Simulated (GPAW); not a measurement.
Here is a GPAW 26.7.0 calculation.

The input run.py:

```python
from ase import Atoms
from ase.dft.bandgap import bandgap
from ase.io import write
from ase.units import GPa
from gpaw import GPAW, PW, setup_paths

setup_paths.insert(0, '.')

atoms = Atoms(['Ti', 'O'],
              cell=[[3.031, 0.0, 0.0],
                    [-1.5155, 2.6249229989, 0.0],
                    [0.0, 0.0, 3.2377]],
              scaled_positions=[[0.6666666667, 0.3333333333, 0.0],
                                [0.0, 0.0, 0.5]],
              pbc=True)

calc = GPAW(mode=PW(800),
            xc='PBEsol',
            kpts={'size': (10, 10, 8), 'gamma': True},
            occupations={'name': 'methfessel-paxton', 'order': 0, 'width': 0.1},
            nbands=19,
            convergence={'density': 1e-05, 'energy': 1e-05},
            maxiter=150,
            txt='gpaw.txt')
atoms.calc = calc
energy = atoms.get_potential_energy()
forces = atoms.get_forces()
stress = atoms.get_stress()
calc.write('gs.gpw')
write('result.traj', atoms)
print(f'Energy: {energy:.6f} eV')
print('Forces (eV/A):')
print(forces.round(4))
print('Stress (GPa):', (stress / GPa).round(3))
print('Fermi level:', round(calc.get_fermi_level(), 4), 'eV')
print(f'Gap: {bandgap(calc)[0]:.4f} eV, direct: {bandgap(calc, direct=True)[0]:.4f} eV')
```

Potentials or basis: PAW data sets generated in the run's folder for this functional, pw.

The run is started by

```console
$ gpaw-setup -f PBEsol O Ti
$ OMP_NUM_THREADS=1 python run.py
```

Predict the band gap on the k mesh.

none (metal or under the smearing width).

What does it give for the pressure?

-40.3 GPa.

Stress tensor (GPa, compression positive):
```
-33.67   0.00   0.00
  0.00 -33.67   0.00
  0.00   0.00 -53.53
```

Caveat: the pressure on the cell as given is tens of GPa; semilocal functionals often make such compounds metallic where correlation or magnetic order opens a gap, which also shifts bond lengths.

Time and hardware: the PBEsol single point behind this (2 atoms in its input) took 31 s (wall time) on one thread of Arm Neoverse V1. The host was shared with other jobs.
